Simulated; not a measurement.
The system is Li3Sb.

```
Sb Li
1.0
     0.00000    3.27246    3.27246
     3.27246    0.00000    3.27246
     3.27246    3.27246    0.00000
Sb Li
1 3
Cartesian
  0.0000 0.0000 0.0000
  1.6362 1.6362 1.6362
  4.9087 4.9087 4.9087
  3.2725 3.2725 3.2725
```

The cell comes from a database or a generator and needn't be the stable form of this composition.

Base run:

- Program: an electronic-structure code
- Functional: PBEsol
- Potentials or basis: built-in PAW
- Cutoff: 420 eV
- Density cutoff: 1680 eV
- k mesh: 8 × 8 × 8
- Occupations: fixed
- Spin: no spin polarisation

Its results: band gap on the k mesh 0.71 eV, indirect (least direct gap 2.27 eV); pressure -0.8 GPa.

Problem. The run is repeated on the same cell with these changes: functional from PBEsol to r2SCAN; cutoff from 420 eV to 500 eV; density cutoff from 1680 eV to 2000 eV; level from pbesol to r2scan. What comes out?

Solution. Band gap on the k mesh 1.11 eV, indirect (least direct gap 3.01 eV); pressure 0.0 GPa.

Caveats: spin-orbit coupling is left out, which moves the levels of the heavy elements; the PAW data sets come from PBE, with cores solved anew for the run's functional, which leaves a small shift of forces and pressure.

Not every run made on this cell is shown here.

Wall times with 4 atoms in the input: PBEsol band structure, 1.3 s; r2SCAN band structure, 2.5 s. They ran on 2 threads of AMD EPYC 7R13 (Zen 3). Launch command: `dft run input.yaml --threads 2 --pin off --max-ram 29491MiB --backend cpu --events-out ev --progress --plain --runs-dir out`. Each time covers all that its run computed. The hosts were shared with other jobs. The program was a development build.
